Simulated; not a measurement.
The system is TiAl.

```
Ti Al
1.0
     2.86726    0.00000    0.00000
    -1.43363    2.48312    0.00000
     0.00000    0.00000    4.67808
Ti Al
1 1
Cartesian
  0.0000 0.0000 0.0000
  0.0000 1.6554 2.3390
```

The cell comes from a database or a generator and needn't be the stable form of this composition.

Base run:

```yaml
Program: an electronic-structure code
Functional: r2SCAN
Potentials_or_basis: all-electron LAPW, scalar-relativistic
Cutoff: 225 eV
Density_cutoff: 901 eV
Basis_error_allowed: 0.001 eV/atom
k_mesh: 11 × 11 × 6
Occupations: fermi-dirac, width 0.05 eV
Spin: no spin polarisation
```

Its results: pressure -1.0 GPa.

Q: The run is repeated on the same cell with these changes: functional from r2SCAN to LDA. What comes out?

A: Pressure -6.1 GPa.

Not every run made on this cell is shown here.

Timing: of two timed runs behind this (inputs of 2 atoms), the shorter took 18 s of wall time and the longer 24 s, on one thread of Arm Neoverse V1. The hosts were shared, and the program was a development build.
